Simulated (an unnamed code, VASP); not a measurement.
**NiSO: VASP beside the unnamed code**

Aim: how closely do two programs agree when they are given the same cell, functional and k mesh? Of the first pair: The structure shown is the start of the unnamed-code relaxation below; VASP solves that cell, so the two are compared at the walk's first step.

Method: plane waves, with VASP 6.6.1 beside it; PBE, in the unnamed code.

## (1) The starting structure

The cell holds 3 atoms: 1 Ni, 1 S and 1 O. Its edges and angles: a = 3.147 Å, b = 5.450 Å, c = 27.636 Å, α = 90.0°, β = 90.0°, γ = 30.0°. As first built, before any earlier steps moved the atoms or strained the cell (in the runner's words): the S of the upper face replaced by O in a single layer of NiS2. Vacuum lies along c. The height across the vacuum is the one that the program set for its solve, not the one typed.

## (2) the unnamed code: relaxation, PBE

The unnamed code runs on its default PAW (the set named soft_2) files.

The two programs are compared at the cell with which this relaxation starts, whose forces are those of its first step.

File input.yaml:

```yaml
crystal:
  lattice:
    - [3.1467351772, 5.8e-09, 0.0]
    - [4.7201027608, 2.7251526111, 0.0]
    - [0.0, 0.0, 18.1434411]
  atoms:
    - { symbol: Ni, position: [0.0, 0.0, 0.5], spin: 1.0 }
    - { symbol: S, position: [0.0, 0.3333333333, 0.44713827] }
    - { symbol: O, position: [0.0, 0.3333333333, 0.55286173] }
  periodic: [true, true, false]
magnetization:
  spin_polarized: true
kpoints:
  mp_grid: { grid: [14, 14, 1] }
scf:
  occupations: { method: fermi_dirac, width: 0.05 }
hamiltonian:
  xc: pbe
output:
  forces: true
  stress: true
  write_density: true
  write_potential: true
  elf: true
  volumetric_format: npy
relax:
  f_tol: 0.02
  max_steps: 50
  cell: {}
```

Started as:

```console
$ dft run input.yaml --threads 1 --pin off --max-ram 4096MiB --backend cpu --events-out ev --progress --plain --runs-dir out
```

Numbers of over 12 decimals in the logs are rounded to 6 here.

Output:

```text
Warning: crystal.periodic: the lattice vector that does not repeat stood 0.000° off the slab's normal, 18.143 Å along it as the deck builds it. The run solves the slab on a vector along the normal, 27.636 Å long, with every atom where it was (on the deck's vector they left 16.23 Å outside them, and the widest stretch free of ions among them is 0.96 Å). A fractional position that the run reports is one of the run's ce [...]
crystal.periodic: the lattice vector that does not repeat stood 0.000° off the slab's normal, 18.143 Å along it as the deck builds it. The run solves the slab on a vector along the normal, 27.636 Å long, with every atom where it was (on the deck's vector they left 16.23 Å outside them, and the widest stretch free of ions among them is 0.96 Å). A fractional position that the run reports is one of the run's cell, which [...]
Engine: dft, aarch64-unknown-linux-gnu
Pseudopotentials: kind: paw
Pseudopotential: Ni, paw, valence charge 18, recommended cutoff 420 eV (normal), Ni.paw
Pseudopotential: S, paw, valence charge 6, recommended cutoff 420 eV (normal), S.paw
Pseudopotential: O, paw, valence charge 6, recommended cutoff 420 eV (normal), O.paw
Functional definition: PBE
  parameter kappa = 0.804
  parameter beta = 0.066725
  exchange = pbe_x(kappa = kappa, mu = beta*pi^2/3)
  correlation = pbe_c(beta = beta)
Crystal: 3 atoms, lattice volume = 236.991 Å³
Basis set: ecut = 420 eV, 4593 PW (Γ), exchange–correlation on 48×80×384 points (8 copies of the dense FFT grid, shifted against one another)
Bands: 20, of which v1, the nominal top of the filled ones, is band 15 counted from 1 (14 counted from 0)
Symmetry: 6 space group operations
Space group: P3m1 (ITA 156), of the structure as read, at distance tolerance 6.2e-5 Å
Magnetic group: BNS 156.49 (UNI 1279), of the structure as read, at distance tolerance 6.2e-5 Å
k-points: 24 of 196 (time reversal used)
Non-local potential: Ni, projectors of the file, l = 0: 3, l = 1: 2, l = 2: 3, l = 3: 1
Non-local potential: S, projectors of the file, l = 0: 2, l = 1: 2, l = 2: 2
Non-local potential: O, projectors of the file, l = 0: 2, l = 1: 2, l = 2: 1
PAW form: soft (Blöchl's): semilocal exchange-correlation on the pseudo side does not see the compensation charge
PAW one-centre angular grid: Ni, 590 points (default); XC on 64 Gauss nodes
PAW one-centre angular grid: S, 110 points (default); XC on 64 Gauss nodes
PAW one-centre angular grid: O, 110 points (default); XC on 64 Gauss nodes
Initial density: superposition of atomic densities (neutral atoms: chi_scale 0, normalization atom)
Starting moments: Σ|m| = 1 μB on 1 of 3 sites
Initial wavefunctions: pseudopotential atomic-orbital guess
Functional: x = pbe(κ = 0.804, μ = 0.219515), c = pbe(β = 0.066725)
[...]
SCF iter   8: F=—  HF=-7307.121441 eV  |F-HF|=—  |Δ(HF+E_count)|=   2.83e-6  Δρ=6.22e-7 (↑6.22e-7 ↓6.17e-7)  dr2=3.20e-9  dr2_m=3.50e-14  M=-0.000 μB ∫|m|=0.000 μB  β_m=0.56  ethr=1.63e-11  ⟨swp⟩=2.4  Hψ=1499  notcnv=0
SCF iter   9: F=—  HF=-7307.121442 eV  |F-HF|=—  |Δ(HF+E_count)|=   9.83e-7  Δρ=3.24e-7 (↑3.24e-7 ↓3.24e-7)  dr2=9.60e-10  dr2_m=1.62e-15  M=-0.000 μB ∫|m|=0.000 μB  β_m=0.61  ethr=1.07e-11  ⟨swp⟩=3.5  Hψ=2058  notcnv=0
SCF iter  10: F=—  HF=-7307.121445 eV  |F-HF|=—  |Δ(HF+E_count)|=   2.80e-6  Δρ=1.08e-7 (↑1.08e-7 ↓1.08e-7)  dr2=1.97e-10  dr2_m=4.71e-16  M=0.000 μB ∫|m|=0.000 μB  β_m=0.66  ethr=3.20e-12  ⟨swp⟩=4.4  Hψ=2599  notcnv=0
SCF iter  11: F=—  HF=-7307.121445 eV  |F-HF|=—  |Δ(HF+E_count)|=   3.61e-9  Δρ=7.80e-8 (↑7.79e-8 ↓7.80e-8)  dr2=8.83e-11  dr2_m=3.33e-16  M=0.000 μB ∫|m|=0.000 μB  β_m=0.83  ethr=1.00e-12  ⟨swp⟩=2.3  Hψ=1407  notcnv=0
SCF iter  12: F=—  HF=-7307.121445 eV  |F-HF|=—  |Δ(HF+E_count)|=   4.88e-9  Δρ=5.39e-8 (↑5.39e-8 ↓5.39e-8)  dr2=3.52e-11  dr2_m=7.76e-17  M=0.000 μB ∫|m|=0.000 μB  β_m=0.73  ethr=1.00e-12  ⟨swp⟩=2.5  Hψ=1421  notcnv=0
SCF iter  13: F=—  HF=-7307.121445 eV  |F-HF|=—  |Δ(HF+E_count)|=   1.08e-9  Δρ=2.65e-8 (↑2.60e-8 ↓2.65e-8)  dr2=9.22e-12  dr2_m=2.63e-16  M=-0.000 μB ∫|m|=0.000 μB  β_m=0.59  ethr=1.00e-12  ⟨swp⟩=2.3  Hψ=1437  notcnv=0
iter 14 met the thresholds in force, and the SCF goes on: an eigenvalue changes by 0.11 meV, over its tolerance of 0.05 meV (output.eigenvalues, Limitations)
SCF iter  14: F=-7307.121445 eV  HF=-7307.121445 eV  |F-HF|=4.23e-10  |Δ(HF+E_count)|=   3.54e-9  Δρ=2.65e-8 (↑2.65e-8 ↓2.64e-8)  dr2=7.31e-12  dr2_m=4.74e-17  M=0.000 μB ∫|m|=0.000 μB  β_m=0.64  ethr=1.00e-12  ⟨swp⟩=9.5  Hψ=5801  notcnv=0
SCF iter  15: F=-7307.121445 eV  HF=-7307.121445 eV  |F-HF|=9.82e-11  |Δ(HF+E_count)|=  3.98e-10  Δρ=7.53e-10 (↑7.53e-10 ↓7.13e-10)  dr2=7.61e-15  dr2_m=6.99e-18  M=0.000 μB ∫|m|=0.000 μB  ethr=1.00e-12  ⟨swp⟩=5.1  Hψ=4345  notcnv=0
the starting moments were not kept: the SCF closed with an absolute magnetisation of 2.5e-9 μB, where they sum to 1 μB in size (1 site). That is at most 0.1 of that sum. Measured as dr2_m measures the in/out step, that magnetisation stands 3.1e-18 eV from none, at or under the dr2_threshold of 2.1e-11 eV: it is no larger than a step whose dr2_m would equal this threshold.
SCF 11 converged in 15 iterations: F = -7307.121445 eV  dr2 = 7.61e-15
relax step  11: F+E_penalty+E_count = -7307.12144517 eV  Δ(F+E_penalty+E_count) = -2.394e-3 eV  max|allowed force component| = 7.923e-3 eV/Å  Δτ_max = 0.0000 Å  P = +0.020 N/m  Ω = 287.627 Å³  fix = [c, alpha, beta]  reactions: c +0.000 N/m  stress off target by 1.98e-2 N/m on what of the cell is left free  SCF on the basis re-selected at this cell (its energy is not comparable with the rows above)  (15 SCF iters)
basis re-selected at this cell: Δ(F+E_penalty+E_count) = -2.394e-3 eV, ΔP = +0.009 N/m vs the last step (what re-selecting the basis moved, of the pressure what is left beyond the Pulay correction that the steps carried, after the strain that the cell walked since its last selection, with what the two solves' SCF thresholds leave and, on support functions, any second-order correction that the steps lacked; it is no measure of the basis error at this ecutwfc). The dense FFT grid was sized anew with the basis: this SCF ran on 24×45×192 points, the steps before it on 24×40×192, so part of this shift can come from that change (see relax.cell in the input reference). [rest of the remark cut]
WARN: The output density's exchange-correlation potential varies sharply where the density is thin. Do not read a vacuum level from v_tot or v_xc, or from such a field of the output density. On a cell that repeats whose density bears no net charge and no dipole along the vacuum's axis use v_es (v_loc + v_h of the components); under efield.dipole_correction with no amplitude use v_es + v_field, which holds any externa [...]
SCF converged after 15 iterations
an eigenvalue changed by more than its tolerance at an iteration that met the thresholds in force, so the SCF went on 1 time: the last check found none over its tolerance
Magnetization: 0.0000 μB (15.0000 up, 15.0000 down)
Absolute magnetization: 0.0000 μB (∫|ρ↑−ρ↓|, with the PAW one-centre terms)
Spin contamination: 0.0000 ħ² per cell (⟨S²⟩ above its minimum at these occupations)
Per-site moments (μB) at R_I (Å): [(-7.32072464715e-10, 0.893862), (1.5277749457528375e-10, 0.701078), (8.449155078313582e-10, 0.701078)]
Free energy (F): -7307.121445 eV
Harris-Foulkes:  -7307.121445 eV  (|F-HF|=9.82e-11)
Internal energy: -7307.118582 eV  (E = F + TS)
E sigma→0 (E₀):  -7307.120013 eV
Entropy (-TS):   -0.002864 eV (-0.955 meV/atom)
Fermi energy:    -4.438579 eV
--- Per-component energies (eV) ---
  E_band       = -865.764449
  E_kinetic    = 563.558163
  E_local      = -52807.636459  (includes V_loc(G=0)·N_el)
  E_nonlocal   = 719.994895
  E_hartree    = 25760.950083
  E_xc         = -253.446665
  E_vxc        = -287.927449  (∫ρ·V_xc dr)
  E_paw        = -2393.144047  (= ΣΔE_a)
  E_vpaw       = -575.656610  (= ΣTr[D̂ρ^β])
  E_aug_tail   = 0.002839  (compensation charges beyond the density's cutoff)
  E_ewald      = 21102.602610
  E_smearing   = -0.002864  (= −TS)
  E_closure    = -0.000000  (closes the sum)
  Σ components = -7307.121445   (vs F -7307.121445, Δ=0.00e0)
--- Forces (eV/Å), atoms counted from 1 ---
  atom   1  Ni     0.00000000     0.00000000    -0.00244546
  atom   2  S     -0.00000000     0.00000000    -0.00547667
  atom   3  O      0.00000000     0.00000000     0.00792292
  max |Σ_I F_I| component: 7.86e-7 eV/Å
--- 2D stress c σ (N/m, compression-positive) ---
        0.019759       0.000000      -0.000000
        0.000000       0.019759      -0.000000
       -0.000000      -0.000000       0.000000
  P = ½ c Tr σ = 0.0198 N/m
--- Band table (eV; the first three rows and the last of 48) ---
  k-point 0 ↑: bands = [... 11 lower, -6.3670, -5.4849, -5.4849, -4.5626, -3.7469, -3.7469, -1.5885, -0.5413, ... 1 higher]
  k-point 1 ↑: bands = [... 11 lower, -6.3650, -5.5681, -5.4948, -4.5665, -3.8309, -3.7924, -1.4581, -0.4497, ... 1 higher]
  k-point 2 ↑: bands = [... 11 lower, -6.3757, -5.7681, -5.5420, -4.7561, -3.8903, -3.8226, -1.1238, -0.1826, ... 1 higher]
  k-point 23 ↓: bands = [... 11 lower, -7.1526, -6.6963, -6.3683, -6.1504, -4.2394, -1.9774, 2.0884, 2.4511, ... 1 higher]
  the weakly bound empty levels are not read free of the cell's end (no_gap_told)
--- Relaxed structure (9 steps of the walk, 9 accepted, 2 SCFs on fresh bases) ---
  F+E_penalty+E_count = -7307.12144517 eV   max|allowed force component| = 7.923e-3 eV/Å   (the final SCF, on the basis selected at the relaxed cell)
  cell:  # Å, volume = 287.6266 Å³
    - [3.466639, 6.375046041411628e-9, 0]
    - [5.199959, 3.002198, 0]
    - [0, 0, 27.636375]
  atoms:
    - { symbol: Ni, position: [1.5110368775748021e-19, -1.2486915074559244e-17, 0.327788] }
    - { symbol: S, position: [1.1102230246251565e-16, 0.333333, 0.297736] }
    - { symbol: O, position: [1.1102230246251565e-16, 0.333333, 0.359234] }
```

It took 5.5 min on 1 thread of Arm Neoverse V2, shared host; peak memory 0.69 GiB.

In the SCF lines HF is the Harris–Foulkes energy and dr2 the Hartree energy of the density residual, in eV; the loop may stop once dr2 is under the threshold and the program's other checks hold. Hψ counts applications of the Hamiltonian.

[end of part 1 of 2]

[Lines on the potential files, build, host, timing and source positions are cut from VASP's logs without a mark.]

[Logs are printed without paths, hosts, clocks, repeated set-up lines and the standing remarks that a program may print on its own settings, such as how far it seeks lower states.]

[Hosts, paths, dates, database ids (printed as entryN), source tags and the programs' standing remarks are cut or masked in the printed files.]

[VASP runs that did not converge can be left out without a line of their own.]
